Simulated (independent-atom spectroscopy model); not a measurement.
CeGe₃Rh: calculated X-ray and electron spectroscopy data

Density 7.851 g/cm³ (from a DFT-relaxed cell); formula mass 461 g/mol; mass fractions Ce 30.4 %, Ge 47.3 %, Rh 22.3 %.

**Photon attenuation.** Computed as the mass-weighted sum of elemental attenuation coefficients from the Elam tables.

```tsv
hν (keV)	μ/ρ (cm²/g)	half-value layer (mm)	photo (%)	coherent (%)	incoherent (%)
15	72.82	0.0121	97.9	2.0	0.1
17.48	48.36	0.0183	97.4	2.5	0.2
20.8	30.23	0.0292	96.5	3.2	0.3
80	2.318	0.381	89.8	5.1	5.1
100	1.299	0.680	84.9	6.2	8.9
140.5	0.5694	1.55	73.0	7.7	19.3
150	0.4918	1.80	70.0	7.9	22.1
450	0.09876	8.94	16.5	4.9	78.6
652	0.07553	11.7	8.7	3.1	88.2
661.7	0.07481	11.8	8.5	3.1	88.5
```

**Photoelectron survey.** Simulated survey. Each area is atoms × Dirac-Hartree-Slater cross section × dipole angular factor (unpolarised light) × TPP-2M mean free path, with flat transmission and tabulated elemental binding energies, so there are no chemical shifts. The TPP-2M gap parameter is set to 0, which shortens the paths if the solid is an insulator. Listed are full shells bound by more than 14 eV, with kinetic energy above 150 eV and area above 1 % of the strongest (a doublet is listed only if both partners pass the cuts on binding and kinetic energy, and then whole if its stronger partner passes 1 %); Auger lines and the 2s levels of N, O and F are left out, and shallow levels are bands in real solids.

Conditions: photon energy 1486.7 eV, 54.7° between source and analyser.

```
binding energy (eV)  assignment  relative intensity
               17.0    Ce 5p3/2                 2.2
               19.8    Ce 5p1/2                 1.1
               29.2    Ge 3d5/2                11.3
               29.8    Ge 3d3/2                 7.8
               37.8       Ce 5s                 1.1
               47.3    Rh 4p3/2                 5.2
               50.5    Rh 4p1/2                 2.7
               81.4       Rh 4s                 2.5
              109.0       Ce 4d                30.3
              120.8    Ge 3p3/2                30.8
              124.9    Ge 3p1/2                16.0
              180.1       Ge 3s                15.4
              206.5    Ce 4p3/2                12.4
              223.2    Ce 4p1/2                 5.9
              291.0       Ce 4s                 4.8
              307.2    Rh 3d5/2                31.6
              311.9    Rh 3d3/2                21.8
              496.5    Rh 3p3/2                24.5
              521.3    Rh 3p1/2                12.1
              628.1       Rh 3s                 8.4
              883.8    Ce 3d5/2                69.9
              902.4    Ce 3d3/2                47.3
             1187.0    Ce 3p3/2                18.9
             1217.0    Ge 2p3/2               100.0
             1248.1    Ge 2p1/2                48.1
             1274.0    Ce 3p1/2                 7.0
```

**Electron mean free paths.** Computed with TPP-2M (inelastic) and free-atom Dirac partial waves (elastic, transport); the effective attenuation length for overlayers is L = λ(1 − 0.738 ω) with albedo ω = λ/(λ + λ_tr). The TPP-2M gap parameter is set to 0, which shortens the paths if the solid is an insulator. Both formulas are extrapolated above 2 keV.

TPP-2M valence count per formula unit: 30; free-electron plasmon energy 20.6 eV.

```
energy (eV)  inelastic λ (nm)  elastic (nm)  transport (nm)  albedo  attenuation length (nm)
        300             0.805         0.456            1.40   0.366                    0.588
        700              1.42         0.691            2.92   0.327                     1.08
        857              1.64         0.768            3.67   0.310                     1.27
       1200              2.12         0.919            5.46   0.279                     1.68
       2000              3.15          1.22            10.5   0.231                     2.61
       3250              4.65          1.61            20.6   0.184                     4.01
       8000              9.78          2.83            78.3   0.111                     8.98
      10000              11.8          3.28             110   0.097                     11.0
```
